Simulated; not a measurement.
I: relaxation of cell and atoms with PBEsol

The system is I.

```
I
1.0
     3.63503   -2.39502    0.00000
     3.63503    2.39502    0.00000
     0.00000    0.00000    9.79344
I
4
Direct
  0.64930 0.35070 0.38440
  0.14930 0.85070 0.11560
  0.35070 0.64930 0.61560
  0.85070 0.14930 0.88440
```

```yaml
Program: an electronic-structure code
Task: relaxation of cell and atoms
Functional: PBEsol
Potentials_or_basis: all-electron LAPW, scalar-relativistic
Basis_error_allowed: 0.002 eV/atom
k_mesh: 7 × 7 × 3
Occupations: fermi-dirac, width 0.05 eV
Spin: no spin polarisation
Target_pressure: 10 GPa
```

```
Relaxed volume                                         : 28.74 Å³/atom
Relaxed cell                                           : a = 3.701 Å, b = 3.701 Å, c = 9.120 Å, α = 90.00°, β = 90.00°, γ = 66.98°
Space group after relaxing (to 0.05 Å)                 : Cmce (No. 64)
Energy change on relaxing (the enthalpy is what falls) : +178.5 meV/atom
Ionic steps                                            : 10
Pressure after relaxing                                : 10.0 GPa
```

Forces in eV/Å, atoms in the order of the input:
```
I    0.000 -0.001  0.002
I    0.000 -0.001 -0.002
I    0.000  0.001 -0.002
I    0.000  0.001  0.002
```

Step by step:
```tsv
step	energy change (eV)	largest force (eV/Å)	volume (Å³)
1	0.0000	0.7589	170.52
2	-0.0697	0.5597	147.60
3	0.1738	0.3897	129.86
4	0.3469	0.1957	123.65
5	1.0839	0.2682	109.91
6	0.7515	0.2803	114.75
7	0.7075	0.0371	115.16
8	0.7082	0.0176	115.09
9	0.7152	0.0022	114.98
10	0.7141	0.0022	114.98
```

Final structure:
```
I
1.0
     3.08660   -2.04219    0.00000
     3.08660    2.04219    0.00000
     0.00000    0.00000    9.12033
I
4
Direct
  0.70387 0.29613 0.37592
  0.20387 0.79613 0.12408
  0.29613 0.70387 0.62408
  0.79613 0.20387 0.87592
```

It took 7.3 min on 2 threads of Intel(R) Xeon(R) Processor @ 2.50GHz (Skylake/Cascade Lake) (shared host), peak memory 0.64 GiB.

Caveat: the volume moved by over 15 %. The run has no spin-orbit coupling, so splittings on I are missing.
